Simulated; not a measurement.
# CoB2W2 (Immm): reference runs

Aim: a first look at CoB2W2 with PBE, on the cell as given and on a disturbed one.

Program: an electronic-structure code. These are calculated values, not measurements. Logs are shortened: lines on timing, memory, paths and dates and some standing lists are left out, and cuts for length are marked.

## (1) The structure

Symmetry: Immm, No. 71, orthorhombic system. The conventional cell has a = 3.177 Å, b = 4.564 Å, c = 7.075 Å, α = 90.00°, β = 90.00°, γ = 90.00°. W (site symmetry mm2) is surrounded by 6 B at 2.34 to 2.50 Å and 2 Co at 2.62 Å. Around Co (site symmetry mmm) lie 4 B at 2.10 Å. Around B (site symmetry m2m) lie 1 B at 1.83 Å and 2 Co at 2.10 Å.

## (2) Single point, PBE, collinear spin, ferromagnetic start

input.yaml

```yaml
crystal:
  lattice:
    - [-1.5885, 2.282, 3.5375]
    - [1.5885, -2.282, 3.5375]
    - [1.5885, 2.282, -3.5375]
  atoms:
    - { symbol: W, position: [0.705, 0.205, 0.5] }
    - { symbol: W, position: [0.295, 0.795, 0.5] }
    - { symbol: Co, position: [0.0, 0.0, 0.0], spin: 2.0 }
    - { symbol: B, position: [0.7, 0.5, 0.2] }
    - { symbol: B, position: [0.3, 0.5, 0.8] }
hamiltonian:
  xc: pbe
  pseudopotentials: { kind: paw }
magnetization:
  spin_polarized: true
kpoints:
  mp_grid: { grid: [10, 10, 10] }
scf:
  occupations: { method: fermi_dirac, width: 0.05 }
output:
  forces: true
  stress: true
  eigenvalues: true
```

Potentials or basis: built-in PAW.

Started as:

```sh
dft run input.yaml --threads 2 --pin off --max-ram 5120MiB --backend cpu --events-out ev --progress --plain --runs-dir out
```

The program printed:

```text
Warning: RAYON_NUM_THREADS=2 ignored (pool sized by the plan → 2); use --threads N
Engine: dft, aarch64-unknown-linux-gnu
Pseudopotentials: kind: paw
Pseudopotential: W, paw, valence charge 14, recommended cutoff 420 eV (normal), W.paw
Pseudopotential: Co, paw, valence charge 17, recommended cutoff 420 eV (normal), Co.paw
Pseudopotential: B, paw, valence charge 3, recommended cutoff 420 eV (normal), B.paw
Functional definition: PBE
  parameter kappa = 0.804
  parameter beta = 0.06672455060314922
  exchange = pbe_x(kappa = kappa, mu = beta*pi^2/3)
  correlation = pbe_c(beta = beta)
Crystal: 5 atoms, lattice volume = 51.293 Å³
Basis set: ecut = 420 eV, 997 PW (Γ), exchange–correlation on 64×64×64 points (8 copies of the dense FFT grid, shifted against one another)
Bands: 32, of which v1, the nominal top of the filled ones, is band 26 counted from 1 (25 counted from 0)
Symmetry: 8 space group operations
Space group: Immm (ITA 71), of the structure as read, at distance tolerance 3.7e-5 Å
Magnetic group: BNS 71.533 (UNI 631), of the structure as read, at distance tolerance 3.7e-5 Å
k-points: 171 of 1000
Non-local potential: W, projectors of the file, l = 0: 3, l = 1: 2, l = 2: 2, l = 3: 1
Non-local potential: Co, projectors of the file, l = 0: 3, l = 1: 2, l = 2: 3, l = 3: 1
Non-local potential: B, projectors of the file, l = 0: 2, l = 1: 2, l = 2: 1
PAW form: soft (Blöchl's): semilocal exchange-correlation on the pseudo side does not see the compensation charge
PAW one-centre angular grid: W, 590 points (default); XC on 64 Gauss nodes
PAW one-centre angular grid: Co, 590 points (default); XC on 64 Gauss nodes
PAW one-centre angular grid: B, 110 points (default); XC on 64 Gauss nodes
Initial density: superposition of atomic densities (chi_scale 0.1, normalization cell)
Starting moments: Σ|m| = 2 μB on 1 of 5 sites
Initial wavefunctions: pseudopotential atomic-orbital guess
Functional: x = pbe(κ = 0.804, μ = 0.2195149727645171), c = pbe(β = 0.06672455060314922)
SCF iter   1: F=—  HF=-26211.450998 eV  |F-HF|=—  |Δ(HF+E_count)|=         —  Δρ=1.27e-1 (↑1.27e-1 ↓6.22e-2)  dr2=8.59e0  dr2_m=3.07e0  M=0.559 μB ∫|m|=0.774 μB  β_m=0.30  ethr=3.10e-3  ⟨swp⟩=6.0  Hψ=40555  notcnv=0
Mixer restart at iter 1: flushing history
preconditioner: auto → Kerker (q_TF=auto, 2.726 Å⁻¹)  [metal: Δε(μ)=0.003 eV  Ē_g=7.495 eV  σ=0.050 eV  W_gap=0.02  n_scr=14 (ndim 8)  ℏωp=26.9 eV  f_vac=0.000  D(μ)=2.40/eV (n_scr^D=16)]
spin=Collinear: Kerker preconditioning applied to the charge; magnetization (m = ρ↑ − ρ↓) channel mixes plain (no charge-response kernel on spin).
SCF iter   2: F=—  HF=-26209.147848 eV  |F-HF|=—  |Δ(HF+E_count)|=    2.30e0  Δρ=7.53e-2 (↑6.43e-2 ↓7.53e-2)  dr2=3.37e0  dr2_m=1.85e0  M=0.489 μB ∫|m|=0.664 μB  β_m=0.52  ethr=3.10e-3  ⟨swp⟩=2.0  Hψ=19164  notcnv=0  defer=276
SCF iter   3: F=—  HF=-26210.038655 eV  |F-HF|=—  |Δ(HF+E_count)|=   8.91e-1  Δρ=5.35e-2 (↑5.35e-2 ↓2.73e-2)  dr2=4.38e-1  dr2_m=6.86e-1  M=0.261 μB ∫|m|=0.388 μB  β_m=0.60  ethr=3.10e-3  ⟨swp⟩=3.2  Hψ=21259  notcnv=0  defer=278
SCF iter   4: F=—  HF=-26209.986989 eV  |F-HF|=—  |Δ(HF+E_count)|=   5.17e-2  Δρ=2.64e-2 (↑4.93e-3 ↓2.64e-2)  dr2=4.70e-1  dr2_m=7.82e-2  M=0.082 μB ∫|m|=0.144 μB  β_m=0.77  ethr=8.58e-4  ⟨swp⟩=2.3  Hψ=21298  notcnv=0  defer=304
SCF iter   5: F=—  HF=-26209.874087 eV  |F-HF|=—  |Δ(HF+E_count)|=   1.13e-1  Δρ=1.34e-2 (↑1.26e-2 ↓1.34e-2)  dr2=2.19e-1  dr2_m=1.89e-4  M=-0.001 μB ∫|m|=0.008 μB  β_m=0.89  ethr=8.58e-4  ⟨swp⟩=2.4  Hψ=17357  notcnv=0  defer=306
SCF iter   6: F=—  HF=-26209.927570 eV  |F-HF|=—  |Δ(HF+E_count)|=   5.35e-2  Δρ=1.23e-2 (↑1.23e-2 ↓1.15e-2)  dr2=2.00e-1  dr2_m=8.55e-5  M=0.006 μB ∫|m|=0.011 μB  β_m=0.94  ethr=4.29e-4  ⟨swp⟩=2.0  Hψ=14904  notcnv=0  defer=300
SCF iter   7: F=—  HF=-26209.926808 eV  |F-HF|=—  |Δ(HF+E_count)|=   7.62e-4  Δρ=3.10e-3 (↑3.10e-3 ↓2.11e-3)  dr2=1.04e-2  dr2_m=1.18e-4  M=0.005 μB ∫|m|=0.008 μB  β_m=0.83  ethr=3.91e-4  ⟨swp⟩=2.0  Hψ=14712  notcnv=0  defer=311
SCF iter   8: F=—  HF=-26209.926440 eV  |F-HF|=—  |Δ(HF+E_count)|=   3.68e-4  Δρ=7.65e-4 (↑7.65e-4 ↓6.20e-4)  dr2=8.59e-4  dr2_m=2.75e-6  M=0.001 μB ∫|m|=0.002 μB  β_m=0.91  ethr=2.03e-5  ⟨swp⟩=1.9  Hψ=14833  notcnv=0  defer=306
SCF iter   9: F=—  HF=-26209.926449 eV  |F-HF|=—  |Δ(HF+E_count)|=   8.83e-6  Δρ=1.55e-4 (↑7.29e-5 ↓1.55e-4)  dr2=1.77e-5  dr2_m=8.28e-7  M=-0.001 μB ∫|m|=0.001 μB  β_m=0.90  ethr=1.68e-6  ⟨swp⟩=2.0  Hψ=14737  notcnv=0  defer=306
SCF iter  10: F=—  HF=-26209.926447 eV  |F-HF|=—  |Δ(HF+E_count)|=   1.46e-6  Δρ=4.32e-5 (↑4.32e-5 ↓2.82e-5)  dr2=1.68e-6  dr2_m=2.95e-8  M=-0.000 μB ∫|m|=0.000 μB  β_m=0.95  ethr=3.47e-8  ⟨swp⟩=2.0  Hψ=19549  notcnv=0  defer=306
SCF iter  11: F=—  HF=-26209.926448 eV  |F-HF|=—  |Δ(HF+E_count)|=   1.07e-7  Δρ=5.50e-6 (↑4.55e-6 ↓5.50e-6)  dr2=4.82e-8  dr2_m=1.96e-10  M=-0.000 μB ∫|m|=0.000 μB  β_m=0.97  ethr=3.30e-9  ⟨swp⟩=2.0  Hψ=13866  notcnv=0  defer=306
SCF iter  12: F=-26209.926448 eV  HF=-26209.926448 eV  |F-HF|=7.45e-9  |Δ(HF+E_count)|=   3.49e-9  Δρ=1.97e-6 (↑1.97e-6 ↓1.94e-6)  dr2=8.11e-9  dr2_m=5.33e-12  M=0.000 μB ∫|m|=0.000 μB  ethr=9.46e-11  ⟨swp⟩=7.4  Hψ=38294  notcnv=0
SCF 1 converged in 12 iterations: F = -26209.926448 eV  dr2 = 8.11e-9
WARN: the starting moments were not kept: the SCF closed with an absolute magnetisation of 4.5e-6 μB, where they sum to 2 μB in size (1 site). That is at most 0.1 of that sum. Measured as dr2_m measures the in/out step, that magnetisation stands 2.3e-12 eV from none, at or under the dr2_threshold of 1.0e-7 eV: it is no larger than a step whose dr2_m would equal this threshold. The system may hold no moment; this SCF shows only that its start led to no more than that. To try another start: raise the starting moments (crystal.atoms[].spin, magnetization.per_species, magnetization.initial_magnetization, or on a non-collinear deck that types none of these the spinor_matrix: blocks that start its atoms; where the total moment is fixed, keep their sum and leave initial_magnetization as it is; typed ones take the place of any that the run laid by itself, positive ones on a crystal's lanthanoids without a Hubbard term where scf.initial_density.shell_occupations: [] is typed) or, if the notice of its spin-set hold's release reads "site moments contracting" or "site moments show no strong build", lengthen the hold (scf.mixing.spin_hold: { on: { confirm: 4 } }). Each may lead to a state that holds a moment. A second SCF, from the converged charge density, with the starting moments and any scf.initial_density.shell_occupations laid on it anew, would have followed, and was not run: the deck does not ask for one (magnetization.retry_lost_moments is false, the default). To let it run, set magnetization.retry_lost_moments: true and run the deck again, where that key's refused combinations let it; where memory then withholds it, that run's warning says so.
SCF converged after 12 iterations
Magnetization: 0.0000 μB (25.5000 up, 25.5000 down)
Absolute magnetization: 0.0000 μB (∫|ρ↑−ρ↓|, with the PAW one-centre terms)
Spin contamination: 0.0000 ħ² per cell (⟨S²⟩ above its minimum at these occupations)
Per-site moments (μB) at R_I (Å): [(7.049367125956859e-7, 0.9638849405085442), (7.049367125163792e-7, 0.9638849405085442), (4.0562928206839357e-7, 0.8650746471773765), (-3.148484299851845e-7, 0.7530599999999998), (-3.148484299489638e-7, 0.7530599999999998)]
Free energy (F): -26209.926448 eV
Harris-Foulkes:  -26209.926448 eV  (|F-HF|=7.45e-9)
Internal energy: -26209.905662 eV  (E = F + TS)
E sigma→0 (E₀):  -26209.916055 eV
Entropy (-TS):   -0.020786 eV (-4.157 meV/atom)
Fermi energy:    21.243507 eV
--- Per-component energies (eV) ---
  E_band       = -332.709455
  E_kinetic    = 1460.554210
  E_local      = -4540.046364  (includes V_loc(G=0)·N_el)
  E_nonlocal   = 474.540056
  E_hartree    = 1890.966294
  E_xc         = -761.876664
  E_vxc        = -765.461428  (∫ρ·V_xc dr)
  E_paw        = -18797.024164  (= ΣΔE_a)
  E_vpaw       = -744.222756  (= ΣTr[D̂ρ^β])
  E_aug_tail   = -0.000071  (compensation charges beyond the density's cutoff)
  E_ewald      = -5937.018957
  E_smearing   = -0.020786  (= −TS)
  E_closure    = 0.000000  (closes the sum)
  Σ components = -26209.926448   (vs F -26209.926448, Δ=0.00e0)
--- Forces (eV/Å), atoms counted from 1 ---
  atom   1  W      0.00000000     0.00000000    -0.63873357
  atom   2  W     -0.00000000    -0.00000000     0.63873357
  atom   3  Co     0.00000000    -0.00000000    -0.00000000
  atom   4  B     -0.00000000     0.34424472     0.00000000
  atom   5  B      0.00000000    -0.34424472     0.00000000
  max |Σ_I F_I| component: 1.11e-16 eV/Å
--- Stress (GPa, compression-positive) ---
        2.519465       0.000000      -0.000000
        0.000000       2.091576       0.000000
       -0.000000       0.000000       2.787495
  P = ⅓ Tr σ = 2.4662 GPa (24.662 kbar)
--- Band table (eV; the first three rows and the last of 342) ---
  k-point 0 ↑: bands = ["-73.8497", "-53.0837", "-52.9969", "-37.3203", "-37.0905", "-37.0543", "-17.6485", "-17.5041", "-17.3352", "-17.2863", "-17.0784", "-16.9358", "8.2752", "13.7003", "15.1447", "15.3500", "16.3306", "16.6917", "16.7166", "18.0442", "18.6979", "18.7201", "19.0000", "20.2642", "20.5323", "21.2529", "23.4214", "23.7761", "24.4414", "25.0538", "25.3763", "26.6559"]
  k-point 1 ↑: bands = ["-73.8497", "-53.0795", "-52.9995", "-37.3202", "-37.0904", "-37.0556", "-17.6182", "-17.5088", "-17.3536", "-17.2647", "-17.1201", "-16.9630", "8.5128", "13.4237", "15.3145", "15.5624", "16.0601", "16.7842", "17.0319", "17.8257", "18.5281", "18.8803", "18.9990", "20.3221", "20.5537", "20.9374", "23.3993", "23.5916", "24.2275", "25.3570", "25.9283", "26.4385"]
  k-point 2 ↑: bands = ["-73.8495", "-53.0684", "-53.0063", "-37.3199", "-37.0901", "-37.0590", "-17.5713", "-17.5226", "-17.3581", "-17.2568", "-17.2171", "-17.0023", "9.1667", "12.9187", "15.2489", "16.0708", "16.4362", "16.8811", "17.1819", "17.2787", "18.1947", "18.9490", "19.0299", "20.3539", "20.4915", "20.8953", "23.1626", "23.2265", "23.8549", "25.7622", "25.8398", "27.1737"]
  k-point 170 ↓: bands = ["-73.8497", "-53.0687", "-53.0121", "-37.3206", "-37.0893", "-37.0545", "-17.6785", "-17.5934", "-17.3686", "-17.2135", "-17.0458", "-16.9062", "10.4206", "12.6445", "13.3360", "15.9124", "16.3024", "16.5220", "18.0597", "18.4366", "18.5123", "19.0733", "19.1820", "20.4463", "20.6120", "21.1217", "21.4328", "21.5840", "23.0026", "23.1424", "23.8195", "24.8328"]
```

It took 25 s on 2 threads of Arm Neoverse V1, shared host; peak memory 0.68 GiB.

Results:

```yaml
Free_energy: -26209.9264 eV
Pressure: 2.5 GPa
Largest_force: 0.639 eV/Å
Band_gap_on_the_k_mesh: none (metal or under the smearing width)
Net_moment: 0.00 μB per cell
Absolute_moment: 0.00 μB per cell
```

Forces on the atoms (eV/Å):
```
W    0.000  0.000 -0.639
W    0.000  0.000  0.639
Co   0.000  0.000  0.000
B    0.000  0.344  0.000
B    0.000 -0.344  0.000
```

Stress tensor (GPa, compression positive):
```
2.52 0.00 0.00
0.00 2.09 0.00
0.00 0.00 2.79
```

Caveat: the starting moments collapsed, and a magnetic state may lie lower; the starting moments weren't kept.

(Part 1 of 2 ends here.)
